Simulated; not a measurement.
Wanted: the native input for a run.

```
Task                : relaxation of cell and atoms
Functional          : RPBE
Dispersion          : D3(BJ)
Potentials or basis : built-in PAW
Cutoff              : 420 eV (not typed: the program's choice for these potentials)
k mesh              : 9 × 9 × 5
Occupations         : fermi-dirac, width 0.05 eV
Spin                : no spin polarisation
```

Crystal: PtS2.

```
Pt S
1.0
     3.54320    0.00000    0.00000
    -1.77160    3.06850    0.00000
     0.00000    0.00000    5.03880
Pt S
1 2
Direct
  0.00000 0.00000 0.00000
  0.66667 0.33333 0.77300
  0.33333 0.66667 0.22700
```

The input as run:

input.yaml

```yaml
crystal:
  lattice:
    - [3.5432, 0.0, 0.0]
    - [-1.7716, 3.0685012107, 0.0]
    - [0.0, 0.0, 5.0388]
  atoms:
    - { symbol: Pt, position: [0.0, 0.0, 0.0] }
    - { symbol: S, position: [0.6666666667, 0.3333333333, 0.773] }
    - { symbol: S, position: [0.3333333333, 0.6666666667, 0.227] }
hamiltonian:
  xc: rpbe
  pseudopotentials: { kind: paw }
  dispersion: d3bj
kpoints:
  mp_grid: { grid: [9, 9, 5] }
scf:
  occupations: { method: fermi_dirac, width: 0.05 }
output:
  forces: true
  stress: true
  eigenvalues: true
  write_density: true
  write_potential: true
  elf: true
  volumetric_format: npy
relax:
  f_tol: 0.01
  max_steps: 40
  cell: { stress_tol: 0.05 }
```

Potentials or basis: built-in PAW.

Command:

```bash
$ dft run input.yaml --threads 2 --pin off --max-ram 5632MiB --backend cpu --events-out ev --progress --plain --runs-dir out
```

It gave:

```json
{
 "Relaxed volume": "14.15 Å³/atom",
 "Relaxed cell": "a = 3.481 Å, b = 3.481 Å, c = 4.044 Å, α = 90.00°, β = 90.00°, γ = 120.00°",
 "Space group after relaxing (to 0.05 Å)": "P-3m1 (No. 164)",
 "Energy gained by relaxing": "224.5 meV/atom",
 "Ionic steps": "10",
 "Pressure after relaxing": "0.0 GPa",
 "Band gap on the k mesh": "none (metal or under the smearing width)"
}
```

Caveat: the volume moved by over 15 %; the plane-wave basis is chosen anew once the cell has moved, so the energies of steps on either side of that aren't comparable; the volume moved by -23 % from the deposited cell, more than functionals usually miss; pairwise dispersion overbinds metals, which lowers pressure and volume; the PAW data sets come from PBE, with cores solved anew for the run's functional, which leaves a small shift of forces and pressure.

Wall time 18 s on 2 threads of Arm Neoverse V1, with other jobs on the host, peak memory 0.37 GiB.
